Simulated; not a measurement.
**Density of states of YOF**

```yaml
crystal:
  lattice:
    - [1.89850, 1.09610, 6.29667]
    - [-1.89850, 1.09610, 6.29667]
    - [0.00000, -2.19220, 6.29667]
  atoms:
    - { symbol: Y, position: [0.24120, 0.24120, 0.24120] }
    - { symbol: Y, position: [0.75880, 0.75880, 0.75880] }
    - { symbol: O, position: [0.11700, 0.11700, 0.11700] }
    - { symbol: O, position: [0.88300, 0.88300, 0.88300] }
    - { symbol: F, position: [0.37200, 0.37200, 0.37200] }
    - { symbol: F, position: [0.62800, 0.62800, 0.62800] }
```

The geometry is COD entry 2106385, unchecked; take it as a test cell.

Computed with DFT, PBE, all-electron LAPW, scalar-relativistic.

The runs use a Γ-centred 8×8×8 k mesh, Fermi–Dirac smearing of 0.01 eV, basis error target 1 meV/atom, no spin polarisation.

Problem. Which of the resolved shells contributes most in the top eV of the valence band?

Solution. O 2p, with 80 % of all states there; F 2p follows with 9 %.

Problem. Where is the centre of the filled Y 4d states between -12 eV and the top of the filled states?

Solution. -2.30 eV from the valence-band top.

Problem. Tabulate the density of states.

Solution. States per eV and cell, averaged over 0.6 eV, from -5.1 to 0.1 eV, with energies (bin centres) from the valence-band top; empty bins are left out. The partial columns, the largest 4 alone, are projections on Löwdin-orthogonalised atomic shells (those that the program's projection atoms carry: the occupied ones and, for some elements, an empty d or f shell; other empty shells have no column), summed over atoms of an element. Weights on diffuse s and p shells depend on that basis and aren't pure angular character.
```
E (eV)  total  F 2p  O 2p  Y 4d  Y 5s
  -4.9   0.09  0.06  0.01  0.01  0.00
  -4.3   7.05  5.71  0.36  0.75  0.12
  -3.7   3.44  2.90  0.15  0.30  0.03
  -3.1   9.18  7.45  0.84  0.61  0.12
  -2.5   0.25  0.23  0.01  0.01  0.00
  -1.9   2.18  0.25  1.43  0.38  0.05
  -1.3   7.83  1.06  5.54  0.89  0.09
  -0.7   5.99  0.70  4.51  0.64  0.05
  -0.1   4.00  0.19  3.46  0.23  0.03
```

Time and hardware: the run behind this (6 atoms in its input) took 60 s of wall time on 2 threads of AMD EPYC 7R13 (Zen 3), with a peak memory of 0.89 GiB. The command was `dft run input.yaml --threads 2 --pin off --max-ram 6144MiB --backend cpu --events-out ev --progress --plain --runs-dir out`. The host was shared, and the program was a development build.
